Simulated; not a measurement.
Sr3Mg: what symmetry allows forces and stress to be

```yaml
crystal:
  lattice:
    - [4.20784, 0.00000, 0.00000]
    - [-2.10392, 3.64409, 0.00000]
    - [0.00000, 0.00000, 12.37335]
  atoms:
    - { symbol: Sr, position: [0.66667, 0.33333, 0.00000] }
    - { symbol: Sr, position: [0.00000, 0.00000, 0.28473] }
    - { symbol: Sr, position: [0.00000, 0.00000, 0.71527] }
    - { symbol: Mg, position: [0.71812, 0.43624, 0.50000] }
```

These are results of an electronic-structure code, DFT PBE, scalar-relativistic, plane waves, PAW, not measurements.

Cutoff 420 eV; k points 12×12×4 on the computed 4-atom cell (Γ-centred); Gaussian smearing, width 0.10 eV; no spin polarisation.

This distorted cell has space group Amm2, with 4 operations.

Question: Without a calculation: in which directions can each atom feel a force?

Answer: A force must be left unchanged by every operation that keeps its atom in place, so it lies in the space that those operations leave fixed. Atoms that the group maps onto each other feel forces of one size.
| atom | site symmetry | operations at the site | equivalent to atom | allowed force (Cartesian) |
| --- | --- | --- | --- | --- |
| Sr1 | mm2 | 4 | 1 | along (0.00, 1.00, 0.00) |
| Sr2 | .m. | 2 | 2 | in the plane normal to (1.00, 0.00, 0.00) |
| Sr3 | .m. | 2 | 2 | in the plane normal to (1.00, 0.00, 0.00) |
| Mg4 | mm2 | 4 | 4 | along (0.00, 1.00, 0.00) |

That leaves 4 independent force components of 12, tied by 1 condition that the forces sum to zero, so 3 remain. A relaxation in this cell that keeps the symmetry moves the atoms in these directions alone.

Question: And the stress tensor?

Answer: It must be invariant under the point group, which leaves 3 independent components: yz, xz, xy vanish.

Question: Do the computed values obey this?

Answer: Yes. Forces (eV/Å):
```
Sr1  0.000  0.002  0.000
Sr2  0.000  0.240 -0.114
Sr3  0.000  0.240  0.114
Mg4  0.000 -0.483  0.000
```

Stress (GPa, compression positive, xx yy zz yz xz xy): -0.50 0.53 0.57 0.00 0.00 0.00. The program imposes the same operations on density, forces and stress, so this confirms the analysis and is no independent test of the calculation.

Timing: the PBE single point behind this (4 atoms in its input) took 71 s of wall time on one thread (processor not recorded). The program was a development build.
